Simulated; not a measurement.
Computed with DFT PBE, scalar-relativistic, plane waves, PAW. All cells share a 420 eV cutoff and Γ-centred k meshes spaced at most about 0.3 Å⁻¹ (about 0.25 or finer for metals, 2π included). Spin is collinear.

Temperature and zero-point effects are left out.

Two forms of Sr₂MnO₄ were relaxed alike.

A. (parallel moments up to 2.4 μB)

```
Sr Mn O
1.0
    -1.91482    1.91482    6.26288
     1.91482   -1.91482    6.26288
     1.91482    1.91482   -6.26288
Sr Mn O
2 1 4
Direct
  0.35639 0.35639 0.00000
  0.64361 0.64361 0.00000
  0.00000 0.00000 0.00000
  0.50000 0.00000 0.50000
  0.00000 0.50000 0.50000
  0.15528 0.15528 0.00000
  0.84472 0.84472 0.00000
```

B. (parallel moments up to 2.2 μB)

```
Sr Mn O
1.0
     5.83950    0.00000    0.00000
     0.00000    5.83950    0.00000
     0.00000    0.00000    3.72418
Sr Mn O
2 1 4
Direct
  0.00000 0.50000 0.50000
  0.50000 0.00000 0.50000
  0.00000 0.00000 0.00000
  0.79553 0.79553 0.16673
  0.20447 0.20447 0.16673
  0.20447 0.79553 0.83327
  0.79553 0.20447 0.83327
```

Question: Which would you expect to be lower, and how large is the difference?

Answer: A is lower, by 200 meV/atom. A has the K2NiF4 type, space group I4/mmm (No. 139), 13.1 Å³/atom and no gap on its mesh; B has space group P-42m (No. 111), 18.1 Å³/atom and no gap. Counting O atoms around Mn and Sr (those within 1.25 times the shortest such distance or 1.15 times the sum of covalent radii), A has Sr 9, Mn 6 and B has Sr 4, Mn 4. The denser one is the lower, and pressure would at first widen the difference. Origin: A, reached from a cell as deposited in COD; B, invented.

In such compounds of Mn a zero gap at this level may well be an artefact, since no Hubbard U is applied. Another magnetic order may lie lower. Cells relaxed within their symmetry can be saddle points.
